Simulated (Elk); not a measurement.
Semilocal against TB-mBJ bands of KI (Fm-3m)

```
K I
1.0
     0.00000    3.53277    3.53277
     3.53277    0.00000    3.53277
     3.53277    3.53277    0.00000
K I
1 1
Direct
  0.00000 0.00000 0.00000
  0.50000 0.50000 0.50000
```

Conventional cell: a = 7.066 Å, b = 7.066 Å, c = 7.066 Å, α = 90.00°, β = 90.00°, γ = 90.00°. Around K (atom 1) lie 6 I at 3.53 Å. Around I (atom 2) lie 6 K at 3.53 Å.

Unless marked otherwise, the numbers come from LDA, all-electron APW+lo in Elk 11.2.3 with local patches, scalar-relativistic. k mesh 6×6×6, Fermi-Dirac smearing of 0.027 eV, RKmax 7.5. Cell and positions are as listed in the database, not relaxed.

Task: The LDA gap on a 12×12×12 mesh is 3.606 eV. What does the TB-mBJ potential give (12×12×12 mesh)?

Result: 5.852 eV with c = 1.299; the least direct gap is 5.852 eV.

Task: How do the optical peaks compare (independent particles; heights depend on the line widths given, and the highest peak can be another feature in each run)?

Result: LDA:

- Window top: 30 eV
- Line width: 0.1088 eV
- Further gaussian width: 0.3 eV
- Highest loss peak energy x: 22.96 eV
- Highest loss peak height x: 2.677
- Highest eps2 peak energy x: 5.889 eV
- Highest eps2 peak height x: 5.379
- Refractive index at 1 eV, x-polarised: 1.854
- Refractive index at 2 eV, x-polarised: 1.903

TB-mBJ:

| Item | Value |
| --- | --- |
| Window top | 30 eV |
| Line width | 0.1905 eV |
| Further gaussian width | 0.3 eV |
| Highest loss peak energy x | 25.38 eV |
| Highest loss peak height x | 2.017 |
| Highest eps2 peak energy x | 8.561 eV |
| Highest eps2 peak height x | 4.998 |
| Refractive index at 1 eV, x-polarised | 1.647 |
| Refractive index at 2 eV, x-polarised | 1.667 |

Task: How do the band masses compare? Directions are Cartesian, branches that no parabola fits are left out, and branches are counted from each run's own edge, so equal numbers needn't be the same band.

Result: LDA:

- Band gap: 3.606 eV

```tsv
side	k a (r.l.u.)	k b (r.l.u.)	k c (r.l.u.)	direction	number	level from edge (eV)	band mass (mₑ)
valence	0	0	0	100	3	0	-0.431
valence	0	0	0	100	2	0	-2.49
valence	0	0	0	100	1	0	-2.49
conduction	0	0	0	100	1	0	0.312
valence	0	0	0	110	3	0	-0.438
valence	0	0	0	110	2	0	-2.28
valence	0	0	0	110	1	0	-2.5
conduction	0	0	0	110	1	0	0.312
valence	0	0	0	111	3	0	-0.441
valence	0	0	0	111	2	0	-2.34
valence	0	0	0	111	1	0	-2.34
conduction	0	0	0	111	1	0	0.312
```

TB-mBJ:

```json
{
  "Band gap": "5.852 eV"
}
```

| side | k a (r.l.u.) | k b (r.l.u.) | k c (r.l.u.) | direction | number | level from edge (eV) | band mass (mₑ) |
| --- | --- | --- | --- | --- | --- | --- | --- |
| valence | 0 | 0 | 0 | 100 | 3 | 0 | -0.716 |
| valence | 0 | 0 | 0 | 100 | 2 | 0 | -3.45 |
| valence | 0 | 0 | 0 | 100 | 1 | 0 | -3.45 |
| conduction | 0 | 0 | 0 | 100 | 1 | 0 | 0.41 |
| valence | 0 | 0 | 0 | 110 | 3 | 0 | -0.734 |
| valence | 0 | 0 | 0 | 110 | 2 | 0 | -3.09 |
| valence | 0 | 0 | 0 | 110 | 1 | 0 | -3.44 |
| conduction | 0 | 0 | 0 | 110 | 1 | 0 | 0.41 |
| valence | 0 | 0 | 0 | 111 | 3 | 0 | -0.74 |
| valence | 0 | 0 | 0 | 111 | 2 | 0 | -3.2 |
| valence | 0 | 0 | 0 | 111 | 1 | 0 | -3.2 |
| conduction | 0 | 0 | 0 | 111 | 1 | 0 | 0.41 |

Task: On TB-mBJ bands, with local fields and a 8×8×8 mesh, what does TDDFT give with the random-phase approximation with local fields?

Result: 

```json
{
 "Window top": "30 eV",
 "Line width": "0.1905 eV",
 "Further gaussian width": "0.3 eV",
 "Highest loss peak energy x": "20.69 eV",
 "Highest loss peak height x": "0.9055",
 "Highest eps2 peak energy x": "10.22 eV",
 "Highest eps2 peak height x": "2.49",
 "Refractive index at 1 eV, x-polarised": "1.466",
 "Refractive index at 2 eV, x-polarised": "1.479"
}
```

Task: How do the TB-mBJ gap and conduction levels move with ln V (eV, read on the k mesh of the ground-state run, against the valence maximum; volume scaled by ±3 % with shape and fractional positions held)?

Result: 

```json
{"Gap slope": "-1.615 eV", "TB-mBJ c slope": "0.01906"}
```

| name | level slope (eV) |
| --- | --- |
| Gamma | -1.62 |
| L | -0.13 |
| X | 2.36 |

Task: And with spin-orbit coupling (8×8×8 mesh, c = 1.298)?

Result: The gap on the mesh becomes 5.548 eV (second variation, which gives heavy p splittings somewhat low).

Keep in mind: no spin-orbit coupling on heavy atoms; TB-mBJ has no energy functional, levels alone carry meaning; semilocal gaps are low, and what follows the gap (onsets, screening, light masses) shifts with it; this read-out of Elk was held against a second program or published values on a few crystals only; spectra summed at the mesh points alone; TB-mBJ tends to narrow bands, so its masses often come out heavy; local fields cut at few waves; the program warns of few empty states or of its linearisation energies.

Timing: 11 timed runs behind this (inputs of 2 atoms) took 5.1 s to 32 min of wall time each (median 18 s), on one thread of Arm Neoverse V2. Launch command: `OMP_NUM_THREADS=1 elk`. The hosts were shared with other jobs.
